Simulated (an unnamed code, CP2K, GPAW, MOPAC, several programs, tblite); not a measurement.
# What cheap methods get right for K2PtBr6, part 2 of 2

K2PtBr6 is computed with 10 methods, up to r2SCAN.

Several programs; a static lattice, no spin polarisation. The steps go on from the part before.

## 7. GLLB-SC (model potential, GPAW 26.7.0)

GLLB-SC adds a derivative discontinuity to the Kohn-Sham gap; it has no energy to relax with.

Contents of run.py:

```python
import json
from ase import Atoms
from gpaw import GPAW, PW, FermiDirac

atoms = Atoms(['K', 'K', 'Pt', 'Br', 'Br', 'Br', 'Br', 'Br', 'Br'],
              cell=[[0.0, 5.19033036, 5.19033036], [5.19033036, 0.0, 5.19033036], [5.19033036, 5.19033036, 0.0]],
              scaled_positions=[[0.25, 0.25, 0.25], [0.75, 0.75, 0.75], [0.0, 0.0, 0.0], [0.760784797, 0.239215203, 0.239215203], [0.239215203, 0.760784797, 0.239215203], [0.239215203, 0.760784797, 0.760784797], [0.760784797, 0.239215203, 0.760784797], [0.239215203, 0.239215203, 0.760784797], [0.760784797, 0.760784797, 0.239215203]],
              pbc=True)
calc = GPAW(mode=PW(400), xc='GLLBSC', kpts={'size': (4, 4, 4), 'gamma': True},
            occupations=FermiDirac(0.02), maxiter=100, legacy_gpaw=True, txt='gpaw.txt')
atoms.calc = calc
res = {'energy': atoms.get_potential_energy(force_consistent=True)}
res['electrons'] = calc.get_number_of_electrons()
res['k'] = calc.get_ibz_k_points().tolist()
res['levels'] = [calc.get_eigenvalues(kpt=i).tolist() for i in range(len(res['k']))]
points = [[0.0, 0.0, 0.0], [0.5, 0.0, 0.5], [0.625, 0.25, 0.625], [0.375, 0.375, 0.75], [0.5, 0.5, 0.5], [0.5, 0.25, 0.75], [0.0, 0.5, 0.5]]
bands = calc.fixed_density(kpts=points, symmetry='off', nbands=round(res['electrons']) // 2 + 6, convergence={'bands': -2}, txt='bands.txt')
res['points'] = [bands.get_eigenvalues(kpt=i).tolist() for i in range(len(points))]
homo, lumo = bands.get_homo_lumo()
potential = calc.hamiltonian.xc.response.calculate_discontinuity_potential(homo, lumo)
res['discontinuity'] = bands.hamiltonian.xc.response.calculate_discontinuity(potential)
json.dump(res, open('results.json', 'w'))
print('free energy (eV):', round(res['energy'], 5))
```

Started as:

```
$ python run.py
```

Log (excerpt; [...] marks lines left out):

```text
[...]
  mode: {ecut: 400.0,
[...]
    cutoffs:
[...]
  Cutoff energy: 400.000 eV
[...]
  Total Charge: 0.000000
[...]
Number of atoms: 9
[...]
Number of bands in calculation: 46
Number of valence electrons: 76
[...]
iter:   1   -35.274817
[...]
iter:  15   -29.908925c  -7.93c -4.57c
Converged after 15 iterations.
Dipole moment: (-0.000000, -0.000000, -0.000000) |e|*Ang
Energy contributions relative to reference atoms: (reference = -958086.864581)
Kinetic:       +127.878496
Potential:     -121.111518
External:        +0.000000
XC:             -35.314392
Entropy (-ST):   -0.000000
Local:           -1.361510
SIC:             +0.000000
--------------------------
Free energy:    -29.908925
Extrapolated:   -29.908925
GLLBSC response reference energy: -0.68703 eV (from HOMO)
[...]
 Kpt  Band  Eigenvalues  Occupancy
  0    36     -0.68721    2.00000
  0    37     -0.68720    2.00000
  0    38      1.89391    0.00000
  0    39      1.89391    0.00000
  1    36     -0.97691    2.00000
  1    37     -0.69530    2.00000
  1    38      1.32315    0.00000
  1    39      1.88597    0.00000
Fermi level: 0.33171
Gap: 1.439 eV
Transition (v -> c):
  (s=0, k=0, n=37, [0.00, 0.00, 0.00]) -> (s=0, k=5, n=38, [0.50, 0.50, 0.00])
Direct/indirect transitions are different
Direct gap: 1.455 eV
Transition at: (s=0, k=5, n=37, [0.50, 0.50, 0.00])
free energy (eV): -29.90892
```

Kohn-Sham gap 1.44 eV; with the derivative discontinuity of 0.64 eV the gap is 2.08 eV.

## 8. r2SCAN (plane waves, the unnamed code)

Contents of input.yaml:

```yaml
crystal:
  lattice:
    - [0.0, 5.1903303564, 5.1903303564]
    - [5.1903303564, 0.0, 5.1903303564]
    - [5.1903303564, 5.1903303564, 0.0]
  atoms:
    - { symbol: K, position: [0.25, 0.25, 0.25] }
    - { symbol: K, position: [0.75, 0.75, 0.75] }
    - { symbol: Pt, position: [0.0, 0.0, 0.0] }
    - { symbol: Br, position: [0.7607847965, 0.2392152035, 0.2392152035] }
    - { symbol: Br, position: [0.2392152035, 0.7607847965, 0.2392152035] }
    - { symbol: Br, position: [0.2392152035, 0.7607847965, 0.7607847965] }
    - { symbol: Br, position: [0.7607847965, 0.2392152035, 0.7607847965] }
    - { symbol: Br, position: [0.2392152035, 0.2392152035, 0.7607847965] }
    - { symbol: Br, position: [0.7607847965, 0.7607847965, 0.2392152035] }
kpoints:
  mp_grid: { grid: [4, 4, 4] }
  band_path:
    path:
      - [0.0, 0.0, 0.0]
      - [0.5, 0.0, 0.5]
      - [0.625, 0.25, 0.625]
      - [0.375, 0.375, 0.75]
      - [0.5, 0.5, 0.5]
      - [0.5, 0.25, 0.75]
      - [0.0, 0.5, 0.5]
    npoints: 1
hamiltonian:
  xc: r2scan
scf:
  occupations: { method: fixed }
  n_extra_bands: 6
output:
  forces: true
  stress: true
  eigenvalues: true
```

Started as:

```
$ dft run input.yaml --threads 2 --pin off --max-ram 3686MiB --backend cpu --events-out ev --progress --plain --runs-dir out
```

Log:

```text
Warning: RAYON_NUM_THREADS=2 ignored (pool sized by the plan → 2); use --threads N
scf.n_extra_bands = 6 over 39 filled bands (N_el = 78.0): the run solves 45 bands
Engine: dft, aarch64-unknown-linux-gnu
[... 1 set-up line as earlier in the session ...]
Pseudopotential: K, paw, valence charge 9, recommended cutoff 500 eV (meta_gga), K.paw
Pseudopotential: Pt, paw, valence charge 18, recommended cutoff 500 eV (meta_gga), Pt.paw
Pseudopotential: Br, paw, valence charge 7, recommended cutoff 500 eV (meta_gga), Br.paw
Functional definition: r2SCAN
  parameter k0 = 0.174
  parameter k1 = 0.065
  parameter a1 = 4.9479
  exchange = r2scan_x(k0 = k0, k1 = k1, a1 = a1)
  correlation = r2scan_c
Crystal: 9 atoms, lattice volume = 279.650 Å³
Basis set: ecut = 500 eV, 7119 PW (Γ), exchange–correlation on 216×216×216 points (64 copies of the dense FFT grid, shifted against one another)
Bands: 45, of which v1, the nominal top of the filled ones, is band 39 counted from 1 (38 counted from 0)
Symmetry: 48 space group operations
Space group: Fm-3m (ITA 225), of the structure as read, at distance tolerance 6.5e-5 Å
k-points: 8 of 64
Non-local potential: K, projectors of the file, l = 0: 3, l = 1: 2, l = 2: 2
Non-local potential: Pt, projectors of the file, l = 0: 3, l = 1: 2, l = 2: 2, l = 3: 1
Non-local potential: Br, projectors of the file, l = 0: 2, l = 1: 2, l = 2: 2
PAW form: soft (Blöchl's): semilocal exchange-correlation on the pseudo side does not see the compensation charge
PAW frozen core: K, regenerated for the run's functional (the file was generated under x = pbe(κ = 0.804, μ = 0.2195149727645171), c = pbe(β = 0.06672455060314922))
PAW frozen core: Pt, regenerated for the run's functional (the file was generated under x = pbe(κ = 0.804, μ = 0.2195149727645171), c = pbe(β = 0.06672455060314922))
PAW frozen core: Br, regenerated for the run's functional (the file was generated under x = pbe(κ = 0.804, μ = 0.2195149727645171), c = pbe(β = 0.06672455060314922))
PAW one-centre angular grid: K, 302 points (default); XC on 160 Gauss nodes
PAW one-centre angular grid: Pt, 590 points (default); XC on 160 Gauss nodes
PAW one-centre angular grid: Br, 302 points (default); XC on 160 Gauss nodes
Initial density: superposition of atomic densities (neutral atoms: chi_scale 0, normalization atom), corrected by the library's trained network
Initial wavefunctions: pseudopotential atomic-orbital guess
Functional: x = r2scan, c = r2scan; τ floored in thin density (d = 2e-4 eV/Å³)
SCF iter   1: F=—  HF=-32389.237973 eV  |F-HF|=—  |Δ(HF+E_count)|=         —  Δρ=3.40e-3  dr2=1.77e-2  dr2_τ=1.11e-1  ethr=1.77e-3  ⟨swp⟩=5.0  Hψ=1214  notcnv=0  defer=32
preconditioner: auto → Resta (q_TF=auto, 2.205 Å⁻¹)  ε∞=3.4  [insulator: Δε(μ)=1.313 eV  Ē_g=11.530 eV  n_scr=58 (ndim 8)  ℏωp=18.0 eV  f_vac=0.030  ε∞_Penn≈3.4]
SCF iter   2: F=—  HF=-32389.314312 eV  |F-HF|=—  |Δ(HF+E_count)|=   7.63e-2  Δρ=1.86e-3  dr2=4.99e-3  dr2_τ=5.61e-4  ethr=2.27e-5  ⟨swp⟩=3.0  Hψ=799  notcnv=0  defer=32
SCF iter   3: F=—  HF=-32389.315813 eV  |F-HF|=—  |Δ(HF+E_count)|=   1.50e-3  Δρ=2.33e-4  dr2=1.96e-4  dr2_τ=3.01e-5  ethr=6.40e-6  ⟨swp⟩=2.0  Hψ=580  notcnv=0  defer=32
SCF iter   4: F=—  HF=-32389.315868 eV  |F-HF|=—  |Δ(HF+E_count)|=   5.56e-5  Δρ=9.09e-5  dr2=2.16e-5  dr2_τ=1.98e-6  ethr=2.51e-7  ⟨swp⟩=2.1  Hψ=616  notcnv=0  defer=32
SCF iter   5: F=—  HF=-32389.315781 eV  |F-HF|=—  |Δ(HF+E_count)|=   8.76e-5  Δρ=7.27e-5  dr2=2.95e-5  dr2_τ=3.25e-6  ethr=2.78e-8  ⟨swp⟩=2.0  Hψ=646  notcnv=0  defer=31
SCF iter   6: F=—  HF=-32389.315777 eV  |F-HF|=—  |Δ(HF+E_count)|=   4.38e-6  Δρ=1.32e-5  dr2=9.88e-7  dr2_τ=1.07e-7  ethr=2.78e-8  ⟨swp⟩=2.0  Hψ=493  notcnv=0  defer=31
SCF iter   7: F=-32389.315777 eV  HF=-32389.315777 eV  |F-HF|=2.29e-8  |Δ(HF+E_count)|=   1.86e-7  Δρ=3.26e-6  dr2=4.05e-8  dr2_τ=2.19e-9  ethr=1.28e-10  ⟨swp⟩=15.6  Hψ=2525  notcnv=0
SCF 1 converged in 7 iterations: F = -32389.315777 eV  dr2 = 4.05e-8
NSCF: frozen V_eff on 7 k-points
SCF converged after 7 iterations
Free energy (F): -32389.315777 eV
Harris-Foulkes:  -32389.315777 eV  (|F-HF|=2.29e-8)
Internal energy: -32389.315777 eV  (E = F + TS)
E sigma→0 (E₀):  -32389.315777 eV
Fermi energy:    2.811834 eV
--- Per-component energies (eV) ---
  E_band       = -829.674892
  E_kinetic    = 1945.590043
  E_local      = -6440.324610  (includes V_loc(G=0)·N_el)
  E_nonlocal   = 645.433616
  E_hartree    = 2373.567848
  E_xc         = -2020.846827
  E_vxc        = -1395.033403  (∫ρ·V_xc dr)
  E_paw        = -24676.486053  (= ΣΔE_a)
  E_vpaw       = -411.037733  (= ΣTr[D̂ρ^β])
  E_aug_tail   = 0.000151  (compensation charges beyond the density's cutoff)
  E_vtau       = 78.560036  (kinetic-family band-sum trace: ∫τ·v_τ [+ j·A + Jᵃ·Aᵃ] dr)
  E_ewald      = -4214.676919
  E_core_change = -1.573027  (= ΣΔE_core)
  E_smearing   = -0.000000  (= −TS)
  E_closure    = 0.000000  (closes the sum)
  Σ components = -32389.315777   (vs F -32389.315777, Δ=0.00e0)
--- Forces (eV/Å), atoms counted from 1 ---
  atom   1  K      0.00000000     0.00000000    -0.00000000
  atom   2  K      0.00000000     0.00000000     0.00000000
  atom   3  Pt    -0.00000000     0.00000000     0.00000000
  atom   4  Br     0.00032170     0.00000000     0.00000000
  atom   5  Br     0.00000000     0.00032170    -0.00000000
  atom   6  Br    -0.00032170     0.00000000     0.00000000
  atom   7  Br    -0.00000000    -0.00032170     0.00000000
  atom   8  Br    -0.00000000    -0.00000000     0.00032170
  atom   9  Br    -0.00000000    -0.00000000    -0.00032170
  max |Σ_I F_I| component: 2.75e-17 eV/Å
--- Stress (GPa, compression-positive) ---
       -0.017687      -0.000000      -0.000000
        0.000000      -0.017687       0.000000
       -0.000000      -0.000000      -0.017687
  P = ⅓ Tr σ = -0.0177 GPa (-0.177 kbar)
--- Band table (eV; the first three rows and the last of 8) ---
[... 4 lines left out ...]
```

Wall time 10 s (2 threads of Arm Neoverse V2, shared host); peak memory 1.2 GiB.

Gap 1.34 eV; pressure 0.0 GPa.

An earlier relaxation at this level, not shown, gives 31.07 Å³ an atom.

Further single points at scaled volumes (its own cell, shape and fractional coordinates held; logs not shown):

| volume (Å³/atom) | energy (meV/atom, from the lowest) |
| --- | --- |
| 29.21 | 14.7 |
| 30.14 | 3.4 |
| 31.07 | 0.0 |
| 32.00 | 3.2 |
| 32.94 | 11.9 |

A third-order Birch-Murnaghan fit gives V₀ = 31.06 Å³ an atom and B₀ = 38 GPa, with shape and fractional coordinates held.

## 9. Cost against accuracy

Run the same way but not shown above: GFN1-xTB (tblite), GFN2-xTB (tblite), PBE.

Gap and time are those of the single point on the reference cell; the volume comes from each method's relaxation, or else from its energy curve; the modulus is at fixed shape. Times are rough (shared host). GLLB-SC's gap includes its derivative discontinuity.

| method | kind | gap (eV) | volume (Å³/atom) | B₀ (GPa) | atoms computed | CPU time |
| --- | --- | --- | --- | --- | --- | --- |
| PM6 | semi-empirical | 5.24 | – | – | 36 | – |
| PM7 | semi-empirical | 7.35 | 29.19 | 71 | 36 | – |
| GFN1-xTB (tblite) | tight binding | 1.55 | 31.72 | 34 | 36 | – |
| GFN2-xTB (tblite) | tight binding | 1.25 | – | – | 36 | – |
| PBE/DZVP | small basis | 1.04 | 32.49 | 32 | 9 | – |
| PBE/SZV | small basis | 0.97 | – | – | 9 | – |
| coarse PBE | low cutoff and mesh | 1.08 | 32.50 | 47 | 9 | 2.6 s |
| GLLB-SC | model potential | 2.08 | – | – | 9 | – |
| PBE | plane waves | 1.10 | 32.85 | 32 | 9 | 8.7 s |
| r2SCAN | plane waves | 1.34 | 31.07 | 38 | 9 | 20 s |

## 10. Summary of results

The summary covers parts 1 to 2.

```
                                               quantity                                         value
                                                 r2SCAN         gap 1.34 eV, 31.07 Å³/atom, B₀ 38 GPa
         gap: nearest and farthest of the other methods  GFN2-xTB (tblite) (-0.09 eV), PM7 (+6.01 eV)
      volume: nearest and farthest of the other methods      GFN1-xTB (tblite) (+2.1 %), PM7 (-6.1 %)
bulk modulus: nearest and farthest of the other methods        GFN1-xTB (tblite) (-10 %), PM7 (+87 %)
```

What this shows: For the gap, of the 8 methods compared (full PBE left aside), GFN2-xTB (tblite) comes nearest to r2SCAN and PM7 is farthest. For the volume, of the 4 methods compared (full PBE left aside), GFN1-xTB (tblite) comes nearest to r2SCAN and PM7 is farthest. Among the 4 methods compared for the bulk modulus (full PBE left aside), GFN1-xTB (tblite) is nearest to r2SCAN and PM7 farthest. A minimal basis or a coarse cutoff and mesh shifts results by its own error, so closeness to r2SCAN can be chance. Cluster runs see only the k-points that fold onto the zone centre, so their gaps can miss the band edges. GLLB-SC is compared with its derivative discontinuity added. No volume is given for PM6, GFN2-xTB (tblite), PBE/SZV, which can hide a larger miss. r2SCAN is a yardstick, not the truth: it usually gives gaps below the measured ones. Spin-orbit coupling is left out throughout.
